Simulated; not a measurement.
Density of states of CaTl3 (Pm-3m, a = 4.888 Å, b = 4.888 Å, c = 4.888 Å, α = 90.00°, β = 90.00°, γ = 90.00°), in states per eV and primitive cell, averaged over bins of 0.4 eV. Method: DFT PBE, scalar-relativistic, plane waves, PAW.

Plane waves to 420 eV, a k mesh through Γ of 10×10×10 on the computed 4-atom cell and Gaussian smearing (0.10 eV); no spin polarisation.

The cell is relaxed at this level. The states (both spins) are summed by tetrahedra on a 15×15×15 mesh at the self-consistent density. Energies are bin centres; the table starts no lower than −8 eV and ends at 6 eV, or lower where the solved bands end.

It is a metal at this level.

```tsv
E − E_F (eV)	total	Tl 6p	Tl 6s	Ca 4s	Tl 5d
-7.85	1.12	0.36	0.69	0.05	0.01
-7.45	0.92	0.31	0.57	0.02	0.01
-7.05	0.75	0.25	0.47	0.01	0.01
-6.65	1.02	0.34	0.61	0.04	0.01
-6.25	1.66	0.50	1.07	0.04	0.03
-5.85	2.04	0.50	1.45	0.02	0.05
-5.45	1.77	0.38	1.32	0.01	0.04
-5.05	1.42	0.32	1.06	0.01	0.02
-4.65	1.15	0.23	0.89	0.00	0.01
-4.25	0.95	0.13	0.79	0.00	0.01
-3.85	0.55	0.04	0.50	0.00	0.01
-3.45	0.01	0.00	0.01	0.00	0.00
-3.05	0.00	0.00	0.00	0.00	0.00
-2.65	0.25	0.22	0.01	0.02	0.00
-2.25	1.19	1.01	0.06	0.07	0.01
-1.85	1.62	1.35	0.12	0.07	0.01
-1.45	1.92	1.61	0.17	0.06	0.02
-1.05	2.23	1.87	0.20	0.04	0.02
-0.65	2.43	2.05	0.18	0.02	0.02
-0.25	2.44	1.97	0.22	0.02	0.02
0.15	2.43	1.80	0.28	0.03	0.02
0.55	2.17	1.47	0.32	0.05	0.02
0.95	2.55	1.66	0.41	0.04	0.02
1.35	1.05	0.66	0.12	0.01	0.01
1.75	2.72	1.57	0.31	0.06	0.01
2.15	2.62	1.35	0.31	0.07	0.01
2.55	3.47	1.32	0.29	0.27	0.01
2.95	5.15	1.12	0.21	0.23	0.01
3.35	6.97	0.88	0.20	0.27	0.01
3.75	3.79	0.73	0.20	0.24	0.01
4.15	3.39	1.17	0.09	0.18	0.01
```

The columns after the total are the Löwdin projections on the occupied valence shells of the potentials. The rest of the total lies in shells that are empty in the free atom, which aren't projected, and between the atoms.

Spin-orbit coupling is left out, which matters for the bands of heavy elements.

Cost: 1 run of about 0.96 core-minutes, on Arm Neoverse V1 (shared hosts).